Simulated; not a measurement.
**What moves the field gradients of Te2W?**

Cell of run 1: a computed structure from the Materials Project (it need not be an observed phase), atoms as given.

Space group Pmn2_1 (No. 31); a = 3.5186, b = 6.3023, c = 15.0058 Å.

```csv
site,Wyckoff,site symmetry,x,y,z
Te1,2a,m..,0.5000,0.7958,0.9102
Te3,2a,m..,0.5000,0.6973,0.3692
Te5,2a,m..,0.0000,0.8577,0.6459
Te7,2a,m..,0.0000,0.6480,0.1048
W9,2a,m..,0.5000,0.9560,0.5147
W11,2a,m..,0.5000,0.3996,0.0003
```

One atom of each set is listed.

All runs are DFT with the program (plane waves and PAW, scalar-relativistic unless spin–orbit coupling is named, Γ-centred meshes, Fermi–Dirac smearing where given) in this cell.

Run 1: PBE, gradients read without the response of the cores, atoms as given; 420 eV, 9×5×3 k-points, smearing 0.05 eV.
Run 2: r2SCAN, gradients read without the response of the cores, atoms as given; 500 eV, 9×5×3 k-points, smearing 0.05 eV.
Run 3: PBEsol, gradients read without the response of the cores, atoms as given; 420 eV, 9×5×3 k-points, smearing 0.05 eV; the PAW files are those made for PBE.

(1) What does each run give, and what moves the gradients most?

Results:

(1) 

```json
{"run": "1", "Te1 V_zz (η)": "-23.3 (0.84)", "Te5 V_zz (η)": "-12.27 (0.84)", "Te7 V_zz (η)": "-23.4 (0.84)"}
{"run": "2", "Te1 V_zz (η)": "-24.6 (0.80)", "Te5 V_zz (η)": "12.18 (0.99)", "Te7 V_zz (η)": "-24.7 (0.80)"}
{"run": "3", "Te1 V_zz (η)": "-22.8 (0.86)", "Te5 V_zz (η)": "-12.30 (0.79)", "Te7 V_zz (η)": "-22.9 (0.85)"}
```

V_zz in 10²¹ V/m²; 3 of the 6 sets of like atoms are followed. Against run 1, the gradient tensors on these sites move by at most 1.36 in run 2 (Te1), 0.53 in run 3 (Te1). On some sites the largest principal value moves to another axis from run to run, and the sign of V_zz can flip with it. On Te5 η is near 1, so the change of sign is little more than a relabelling of axes.

Without spin–orbit coupling the gradients at and beside Te and W can be off by some per cent, at some sites by more. In runs 1, 2, 3 there is no gap above 0.1 eV, so the gradients can move by 10 % or more with the k-mesh. In run 1 the atoms aren't at the calculated equilibrium (largest force 0.26 eV/Å).

Time and hardware: 3 timed runs behind this (inputs of 12 atoms) took 42 to 86 s of wall time each, on one thread of AMD EPYC 9R45 (Zen 5). Launch command: `dft run input.yaml --threads 1 --pin off --max-ram 3072MiB --backend cpu --events-out ev --progress --plain --runs-dir out`. The hosts were shared, so the times are rough. The program was a development build.
